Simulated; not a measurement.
# Ta2O5 (Pmmm): relaxation of cell and atoms with PBE

Aim: the relaxation of cell and atoms of Ta2O5 with PBE.

All numbers are computed with an electronic-structure code; they aren't measurements. Logs are shortened: lines on timing, memory, paths and dates and some standing lists are left out, and cuts for length are marked.

## Step 1: Starting point

Symmetry: Pmmm, No. 47, orthorhombic system. The conventional cell has a = 3.677 Å, b = 3.897 Å, c = 6.217 Å, α = 90.00°, β = 90.00°, γ = 90.00°. Ta (site symmetry mmm) has 6 O at 1.84 to 1.98 Å as nearest neighbours. Ta (site symmetry mmm) has 6 O at 1.95 to 2.16 Å as nearest neighbours. Around O (site symmetry mmm) lie 2 Ta at 1.95 Å. O (site symmetry mmm) is surrounded by 2 Ta at 1.84 Å. O (site symmetry mmm) is surrounded by 2 Ta at 1.95 Å. Around O (site symmetry mm2) lie 3 Ta at 1.98 to 2.16 Å and 1 O at 2.25 Å.

## Step 2: Relaxation of cell and atoms, PBE, target pressure 2 GPa, at which the enthalpy is minimised

input.yaml reads:

```yaml
crystal:
  lattice:
    - [3.677, 0.0, 0.0]
    - [0.0, 3.897, 0.0]
    - [0.0, 0.0, 6.217]
  atoms:
    - { symbol: Ta, position: [0.0, 0.0, 0.0] }
    - { symbol: Ta, position: [0.5, 0.0, 0.5] }
    - { symbol: O, position: [0.0, 0.5, 0.0] }
    - { symbol: O, position: [0.5, 0.0, 0.0] }
    - { symbol: O, position: [0.5, 0.5, 0.5] }
    - { symbol: O, position: [0.0, 0.0, 0.681] }
    - { symbol: O, position: [0.0, 0.0, 0.319] }
hamiltonian:
  xc: pbe
  pseudopotentials: { kind: paw }
kpoints:
  mp_grid: { grid: [5, 5, 4] }
scf:
  occupations: { method: fermi_dirac, width: 0.05 }
output:
  forces: true
  stress: true
  eigenvalues: true
  write_density: true
  write_potential: true
  elf: true
  volumetric_format: npy
relax:
  f_tol: 0.01
  max_steps: 40
  cell: { stress_tol: 0.05, p_target: 2.0 }
```

Potentials or basis: built-in PAW.

Run with:

```sh
$ dft run input.yaml --threads 4 --pin off --max-ram 11264MiB --backend cpu --events-out ev --progress --plain --runs-dir out
```

Log:

```text
Warning: RAYON_NUM_THREADS=4 ignored (pool sized by the plan → 4); use --threads N
Engine: dft, aarch64-unknown-linux-gnu
Pseudopotentials: kind: paw
Pseudopotential: Ta, paw, valence charge 13, recommended cutoff 420 eV (normal), Ta.paw
Pseudopotential: O, paw, valence charge 6, recommended cutoff 420 eV (normal), O.paw
Functional definition: PBE
  parameter kappa = 0.804
  parameter beta = 0.06672455060314922
  exchange = pbe_x(kappa = kappa, mu = beta*pi^2/3)
  correlation = pbe_c(beta = beta)
Crystal: 7 atoms, lattice volume = 89.085 Å³
Basis set: ecut = 420 eV, 1749 PW (Γ), exchange–correlation on 50×54×90 points (8 copies of the dense FFT grid, shifted against one another)
Bands: 35, of which v1, the nominal top of the filled ones, is band 28 counted from 1 (27 counted from 0)
Symmetry: 8 space group operations
Space group: Pmmm (ITA 47), of the structure as read, at distance tolerance 4.5e-5 Å
k-points: 27 of 100
Non-local potential: Ta, projectors of the file, l = 0: 3, l = 1: 2, l = 2: 2, l = 3: 1
Non-local potential: O, projectors of the file, l = 0: 2, l = 1: 2, l = 2: 1
PAW form: soft (Blöchl's): semilocal exchange-correlation on the pseudo side does not see the compensation charge
PAW one-centre angular grid: Ta, 590 points (default); XC on 64 Gauss nodes
PAW one-centre angular grid: O, 110 points (default); XC on 64 Gauss nodes
Initial density: superposition of atomic densities (neutral atoms: chi_scale 0, normalization atom), corrected by the library's trained network
Initial wavefunctions: pseudopotential atomic-orbital guess
Functional: x = pbe(κ = 0.804, μ = 0.2195149727645171), c = pbe(β = 0.06672455060314922)
SCF iter   1: F=—  HF=-22706.742486 eV  |F-HF|=—  |Δ(HF+E_count)|=         —  Δρ=8.17e-3  dr2=7.26e-2  ethr=1.77e-3  ⟨swp⟩=5.9  Hψ=3934  notcnv=0  defer=1
preconditioner: auto → Resta (q_TF=auto, 2.525 Å⁻¹)  ε∞=6.2  [insulator: Δε(μ)=0.792 eV  Ē_g=10.893 eV  σ=0.050 eV  W_gap=1.00  n_scr=20 (ndim 8)  ℏωp=24.9 eV  f_vac=0.093  D(μ)=0.00/eV (n_scr^D=0)  ε∞_Penn≈6.2]
SCF iter   2: F=—  HF=-22706.729691 eV  |F-HF|=—  |Δ(HF+E_count)|=   1.28e-2  Δρ=4.08e-3  dr2=1.29e-2  ethr=1.30e-4  ⟨swp⟩=2.2  Hψ=1652  notcnv=0  defer=26
SCF iter   3: F=—  HF=-22706.728162 eV  |F-HF|=—  |Δ(HF+E_count)|=   1.53e-3  Δρ=2.01e-3  dr2=4.52e-3  ethr=2.30e-5  ⟨swp⟩=2.1  Hψ=1234  notcnv=0  defer=26
SCF iter   4: F=—  HF=-22706.727718 eV  |F-HF|=—  |Δ(HF+E_count)|=   4.44e-4  Δρ=4.70e-4  dr2=2.28e-4  ethr=8.06e-6  ⟨swp⟩=2.6  Hψ=1507  notcnv=0  defer=26
SCF iter   5: F=—  HF=-22706.727775 eV  |F-HF|=—  |Δ(HF+E_count)|=   5.74e-5  Δρ=4.07e-4  dr2=1.29e-4  ethr=4.07e-7  ⟨swp⟩=2.0  Hψ=1510  notcnv=0  defer=26
SCF iter   6: F=—  HF=-22706.727759 eV  |F-HF|=—  |Δ(HF+E_count)|=   1.61e-5  Δρ=9.43e-5  dr2=7.51e-6  ethr=2.30e-7  ⟨swp⟩=2.0  Hψ=1407  notcnv=0  defer=26
SCF iter   7: F=—  HF=-22706.727874 eV  |F-HF|=—  |Δ(HF+E_count)|=   1.14e-4  Δρ=7.01e-5  dr2=3.38e-6  ethr=1.34e-8  ⟨swp⟩=2.5  Hψ=1672  notcnv=0  defer=26
SCF iter   8: F=—  HF=-22706.727874 eV  |F-HF|=—  |Δ(HF+E_count)|=   1.92e-7  Δρ=2.11e-5  dr2=2.97e-7  ethr=6.04e-9  ⟨swp⟩=2.0  Hψ=1404  notcnv=0  defer=26
SCF iter   9: F=-22706.727874 eV  HF=-22706.727874 eV  |F-HF|=2.63e-9  |Δ(HF+E_count)|=   2.04e-7  Δρ=5.96e-6  dr2=4.12e-8  ethr=1.79e-10  ⟨swp⟩=12.8  Hψ=6576  notcnv=0
[... 125 lines left out ...]
  E_hartree    = 1361.538930
  E_xc         = -801.838246
  E_vxc        = -873.245819  (∫ρ·V_xc dr)
  E_paw        = -17583.790041  (= ΣΔE_a)
  E_vpaw       = -404.520934  (= ΣTr[D̂ρ^β])
  E_aug_tail   = 0.012732  (compensation charges beyond the density's cutoff)
  E_ewald      = -3734.265991
  E_smearing   = -0.000336  (= −TS)
  E_closure    = 0.000000  (closes the sum)
  Σ components = -22706.960694   (vs F -22706.960694, Δ=0.00e0)
--- Forces (eV/Å), atoms counted from 1 ---
  atom   1  Ta     0.00000000     0.00000000     0.00000000
  atom   2  Ta     0.00000000    -0.00000000     0.00000000
  atom   3  O      0.00000000     0.00000000     0.00000000
  atom   4  O     -0.00000000     0.00000000     0.00000000
  atom   5  O      0.00000000     0.00000000     0.00000000
  atom   6  O     -0.00000000    -0.00000000    -0.00006201
  atom   7  O      0.00000000     0.00000000     0.00006201
  max |Σ_I F_I| component: 1.89e-29 eV/Å
--- Stress (GPa, compression-positive) ---
        1.999167       0.000000      -0.000000
        0.000000       2.000264      -0.000000
       -0.000000      -0.000000       1.999607
  P = ⅓ Tr σ = 1.9997 GPa (19.997 kbar)
--- Band table (eV; the first three rows and the last of 27) ---
  k-point 0: bands = ["-61.4623", "-58.9925", "-28.0218", "-27.7528", "-27.6397", "-25.8220", "-25.6824", "-25.4673", "-10.5127", "-10.1402", "-9.7974", "-8.5269", "-8.4870", "1.8772", "2.8762", "4.8359", "4.9169", "4.9761", "5.5456", "5.7163", "5.9161", "6.2715", "6.6043", "6.7354", "6.9939", "7.6329", "7.7727", "7.9453", "9.0960", "9.5409", "9.8842", "10.7684", "11.0228", "11.9740", "13.1908"]
  k-point 1: bands = ["-61.4623", "-58.9925", "-28.0212", "-27.7528", "-27.6397", "-25.8221", "-25.6836", "-25.4673", "-10.4466", "-10.1478", "-9.7312", "-8.7349", "-8.4592", "2.3140", "2.9502", "4.7320", "4.9409", "4.9542", "5.5285", "5.5581", "6.0321", "6.2562", "6.4305", "6.5365", "6.6659", "7.3784", "7.7609", "7.9443", "9.4164", "9.5456", "10.0097", "11.0150", "11.0704", "11.8253", "13.8062"]
  k-point 2: bands = ["-61.4623", "-58.9926", "-28.0206", "-27.7528", "-27.6396", "-25.8221", "-25.6849", "-25.4673", "-10.3768", "-10.1593", "-9.6162", "-8.9663", "-8.4550", "2.9130", "3.0345", "4.6147", "4.9084", "4.9805", "5.4805", "5.5183", "5.5507", "6.1761", "6.2394", "6.4306", "6.6107", "7.2949", "7.7503", "7.9433", "9.5504", "9.7371", "10.1542", "11.0072", "11.3977", "11.6573", "14.3269"]
  k-point 26: bands = ["-61.4603", "-58.9908", "-28.0018", "-27.8474", "-27.7312", "-26.0322", "-25.6670", "-25.5662", "-9.2495", "-9.1308", "-8.9132", "-8.0884", "-7.1719", "1.5034", "1.9506", "2.1934", "2.8723", "3.2398", "3.3773", "4.1771", "4.1987", "4.3501", "5.1629", "5.3565", "5.5031", "6.4383", "7.6081", "8.4824", "9.6626", "11.8490", "12.0129", "12.6071", "13.9530", "14.3009", "15.6775"]
--- Relaxed structure (7 steps of the walk, 7 accepted, 3 SCFs on fresh bases) ---
  F+E_penalty+E_count = -22706.96069395 eV   max|allowed force component| = 6.201e-5 eV/Å   (the final SCF, on the basis selected at the relaxed cell)
  cell:  # Å, volume = 92.6436 Å³
    - [3.685562981959223, -3.171240239046323e-34, -2.573243932048765e-34]
    - [-3.3609799324350064e-34, 3.875473770432492, -2.5469926050484033e-34]
    - [-1.5076481457609512e-33, -4.0632930524983125e-34, 6.486146820636231]
  atoms:
    - { symbol: Ta, position: [-1.683518740078867e-33, 1.1591269220898192e-69, 6.85115920479591e-20] }
    - { symbol: Ta, position: [0.49999999999999994, 1.0691058840368783e-50, 0.49999999999999994] }
    - { symbol: O, position: [-1.584341798970464e-33, 0.4999999999999999, 6.85115920479591e-20] }
    - { symbol: O, position: [0.49999999999999994, 5.352712611001162e-51, 6.851159204795922e-20] }
    - { symbol: O, position: [0.49999999999999994, 0.4999999999999999, 0.49999999999999994] }
    - { symbol: O, position: [1.2468548900345129e-33, 1.0691058840368783e-50, 0.6795123231581761] }
    - { symbol: O, position: [1.3777990704568246e-33, 1.0691058840368783e-50, 0.32048767684182394] }
```

v_z.tsv:

```text
# z_ang	v_es[eV]	v_tot[eV]
# format = dft-planar-average/11
# xc	pbe
# density_cutoff_ev	1680
# datasets	Ta=:simpson_from_first_knot:soft	O=:simpson_from_first_knot:soft
# lattice	3.685562982	-0.000000000	-0.000000000
# lattice	-0.000000000	3.875473770	-0.000000000
# lattice	-0.000000000	-0.000000000	6.486146821
# sites	7
# site	73	-0.000000000	-0.000000000	0.000000000
# site	73	1.842781491	-0.000000000	3.243073410
# site	8	-0.000000000	1.937736885	0.000000000
# site	8	1.842781491	-0.000000000	0.000000000
# site	8	1.842781491	1.937736885	3.243073410
# site	8	0.000000000	-0.000000000	4.407416694
# site	8	0.000000000	-0.000000000	2.078730126
0.000000	-7.453390e0	-2.287430e1
0.144137	-6.515121e0	-2.168593e1
0.288273	-3.914953e0	-1.831777e1
0.432410	-2.876843e-1	-1.346561e1
0.576546	3.805198e0	-7.772950e0
0.720683	7.207609e0	-2.694736e0
[... 37 lines left out ...]
6.197874	-3.914953e0	-1.831777e1
6.342010	-6.515121e0	-2.168593e1
```

Wall time 18 s (4 threads of Arm Neoverse V1, shared host); peak memory 0.44 GiB.

What came out:

```yaml
Free_energy: -22706.9607 eV
Relaxed_volume: 13.23 Å³/atom
Relaxed_cell: a = 3.686 Å, b = 3.875 Å, c = 6.486 Å, α = 90.00°, β = 90.00°, γ = 90.00°
Space_group_after_relaxing_to_0.05_Å: Pmmm (No. 47)
Energy_change_on_relaxing_the_enthalpy_is_what_falls: -33.3 meV/atom
Ionic_steps: 10
Pressure_after_relaxing: 2.0 GPa
Band_gap_on_the_k_mesh: 0.60 eV, indirect (least direct gap 0.83 eV)
```

The path:
```tsv
step	energy change (eV)	largest force (eV/Å)	volume (Å³)
1	0.0000	0.8532	89.09
2	-0.1982	0.5272	92.60
3	-0.2070	0.0147	92.39
4	-0.2080	0.0037	92.38
5	-0.2083	0.0009	92.41
6	-0.2293	0.0012	92.41
7	-0.2316	0.0022	92.63
8	-0.2326	0.0022	92.63
9	-0.2327	0.0001	92.64
10	-0.2328	0.0001	92.64
```

Final structure:
```xyz
7
Lattice="3.6856 0.0000 0.0000 0.0000 3.8755 0.0000 0.0000 0.0000 6.4861" Properties=species:S:1:pos:R:3 pbc="T T T"
Ta    0.0000    0.0000    0.0000
Ta    1.8428    0.0000    3.2431
O     0.0000    1.9377    0.0000
O     1.8428    0.0000    0.0000
O     1.8428    1.9377    3.2431
O     0.0000    0.0000    4.4074
O     0.0000    0.0000    2.0787
```

Levels at points of the mesh, in eV from the valence-band top:
```
            k point  band 24  band 25  band 26  band 27  band 28  band 29  band 30  band 31  band 32  band 33
 (0.00, 0.00, 0.00)    -1.75    -1.49    -0.85    -0.71    -0.54     0.61     1.06     1.40     2.29     2.54
(0.00, 0.00, -0.50)    -2.05    -1.87    -1.19    -0.73    -0.54     1.07     1.25     1.67     2.52     2.92
```

Caveat: odd divisions of the mesh miss points on the zone boundary, where band edges often lie, so the gap on the mesh can be too wide; the plane-wave basis is chosen anew once the cell has moved, so the energies of steps on either side of that aren't comparable; the pressure holds a Pulay correction of +0.6 GPa for the finite cutoff; spin-orbit coupling is left out, which moves the levels of the heavy elements. A k mesh can miss the band edges.
